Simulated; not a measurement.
Theory: DFT PBE, scalar-relativistic, plane waves, PAW. All cells share a 420 eV cutoff and Γ-centred k meshes spaced at most 0.3 Å⁻¹ (0.19 for metals, 2π included).

All energies are static (0 K, no zero-point motion). Larger cells and other orderings weren't all tried, so the list isn't exhaustive. The k mesh leaves about 4 meV/atom of noise in metals. Spin–orbit coupling is left out. No run is spin-polarised.

5 distinct structures were compared, and only named types are asked about.

Which is lower for Be₂Re, the MoSi2 (C11b) or the cuprite structure, and by how much?

The MoSi2 (C11b) structure, by 2274 meV/atom. It takes 10.4 Å³/atom against 21.3.

Which is lower for Be₂Re, the MoSi2 (C11b) or the hexagonal Laves (C14) structure, and by how much?

The hexagonal Laves (C14) structure, by 477 meV/atom. It takes 9.9 Å³/atom against 10.4.

Which is lower for Be₂Re, the hexagonal Laves (C14) or the cuprite structure, and by how much?

The hexagonal Laves (C14) structure, by 2751 meV/atom. It takes 9.9 Å³/atom against 21.3.

Timing: 7 of the runs behind this (PBE cell relaxation; inputs of 2 to 12 atoms) needed 17 s to 3.2 min of wall time each (median 87 s), on one thread of AMD EPYC 7R43 (Zen 3) or Arm Neoverse V1 (where recorded). Some hosts were shared with other jobs. The program was a development build.
